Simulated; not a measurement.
**LaFe2P2 (I4/mmm): equation of state**

An exercise on one series of results from a longer session: the logs are not shown, and one member is left open.

Program: an electronic-structure code. Level of theory: DFT PBE, scalar-relativistic, plane waves, PAW. These are calculated values, not measurements.

## The structure to begin with

The structure is tetragonal, space group I4/mmm (No. 139). The conventional cell has a = 3.813 Å, b = 3.813 Å, c = 10.949 Å, α = 90.00°, β = 90.00°, γ = 90.00°. La (site symmetry 4/mmm) has 8 P at 3.16 Å and 8 Fe at 3.34 Å as nearest neighbours. Fe (site symmetry -4m2) has 4 P at 2.20 Å as nearest neighbours. Around P (site symmetry 4mm) lie 4 Fe at 2.20 Å and 4 La at 3.16 Å.

Structure file:

```cif
data_structure
_symmetry_space_group_name_H-M 'I4/mmm'
_symmetry_Int_Tables_number 139
_cell_length_a 3.8135
_cell_length_b 3.8135
_cell_length_c 10.9492
_cell_angle_alpha 90.000
_cell_angle_beta 90.000
_cell_angle_gamma 90.000
_cell_volume 159.23
loop_
_atom_site_label
_atom_site_type_symbol
_atom_site_symmetry_multiplicity
_atom_site_Wyckoff_symbol
_atom_site_fract_x
_atom_site_fract_y
_atom_site_fract_z
_atom_site_occupancy
La1 La 2 a 0.00000 0.00000 0.00000 1
Fe1 Fe 4 d 0.00000 0.50000 0.25000 1
P1 P 4 e 0.50000 0.50000 0.14986 1
```

This cell comes from an earlier session at PBE: 15.923 Å³/atom at 0.00 GPa, on a 14×14×14 mesh.

Volume factors to run: 0.980, 1.020, 0.960, 1.040.

Set-up of the first run:

File input.yaml:

```yaml
crystal:
  lattice:
    - [-1.8939283661, 1.8939283661, 5.4378596769]
    - [1.8939283661, -1.8939283661, 5.4378596769]
    - [1.8939283661, 1.8939283661, -5.4378596769]
  atoms:
    - { symbol: La, position: [0.0, 0.0, 0.0] }
    - { symbol: Fe, position: [0.75, 0.25, 0.5] }
    - { symbol: Fe, position: [0.25, 0.75, 0.5] }
    - { symbol: P, position: [0.6498554052, 0.6498554052, 0.0] }
    - { symbol: P, position: [0.3501445948, 0.3501445948, 0.0] }
basis:
  ecutwfc: 420
  ecutrho_ratio: 4
kpoints:
  mp_grid: { grid: [14, 14, 14] }
hamiltonian:
  xc: pbe
scf:
  occupations: { method: gaussian, width: 0.05 }
output:
  forces: true
  stress: true
  eigenvalues: true
relax:
  f_tol: 0.01
  max_steps: 40
  cell: { stress_tol: 0.1, fix: [volume] }
```

On the command line:

```bash
> dft run input.yaml --threads 2 --pin off --max-ram 5120MiB --backend cpu --events-out ev --progress --plain --runs-dir out
```

Among the steps run: At 0.980 of the relaxed volume; Volume × 1.020; Volume × 0.960; Scaling the volume by 1.040.

One table of the session follows, with a row left open; its other results are not shown here.

It belongs to the step «Energy and pressure against volume». 

```
volume (Å³/atom)  energy (meV/atom)  pressure (GPa)
          15.286               9.55            5.02
          15.604               2.30            2.39
          15.923               0.00            0.00
          16.241                  ?               ?
          16.560               8.60           -4.20
```

Q: Estimate the row for volume (Å³/atom) = 16.241 from the others.

Worked estimate for «energy (meV/atom)». A straight line through the neighbours (15.923, 0.00) and (16.560, 8.60) gives 0.00 + (8.60 − 0.00) × (16.241 − 15.923) / (16.560 − 15.923) = 4.29; a parabola fitted to 3 rows on both sides gives 2.10.

The run gave: energy (meV/atom): 2.21; pressure (GPa): -2.19. In «energy (meV/atom)» the line misses by +2.08 and the parabola by -0.11.

Wall-clock times with 5 atoms in the input, where recorded: PBE fixed-volume relaxation (4 runs), 72 to 83 s each; PBE single point, 1.8 min. They ran on 2 threads of Intel Xeon Platinum 8259CL (Skylake/Cascade Lake). Each time covers all that its run computed. The hosts were shared, so the times are rough. The program was a development build.
